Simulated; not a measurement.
Crystal: Ba2NF.

```
Ba F N
1.0
     4.10820    0.00000    0.00000
     0.00000    4.10820    0.00000
     0.00000    0.00000    5.59876
Ba F N
2 1 1
Direct
  0.50000 0.50000 0.50000
  0.00000 0.00000 0.00000
  0.50000 0.50000 0.00000
  0.00000 0.00000 0.50000
```

The cell comes from a database or a generator and needn't be the stable form of this composition.

Program: an electronic-structure code. Alike in all runs: task band structure; potentials or basis built-in PAW; no spin polarisation; cell as given; k mesh 5 × 5 × 4; smearing fermi-dirac 0.05 eV.

**Question.** Order these runs on this cell by their pressure, lowest first.
A. level r2SCAN; cutoff (eV) 500
B. level RPBE; cutoff (eV) 420
C. level LDA; cutoff (eV) 420
D. level PBEsol; cutoff (eV) 420

**Answer.** C (-5.6 GPa), D (-3.6 GPa), A (-2.0 GPa), B (1.2 GPa).

Caveats: the PAW data sets come from PBE, with cores solved anew for the run's functional, which leaves a small shift of forces and pressure.

Time and hardware: 4 timed runs behind this (inputs of 4 atoms) took 4.3 to 9.6 s of wall time each, on 2 threads of Arm Neoverse V2. The hosts were shared, so the times are rough. The program was a development build.
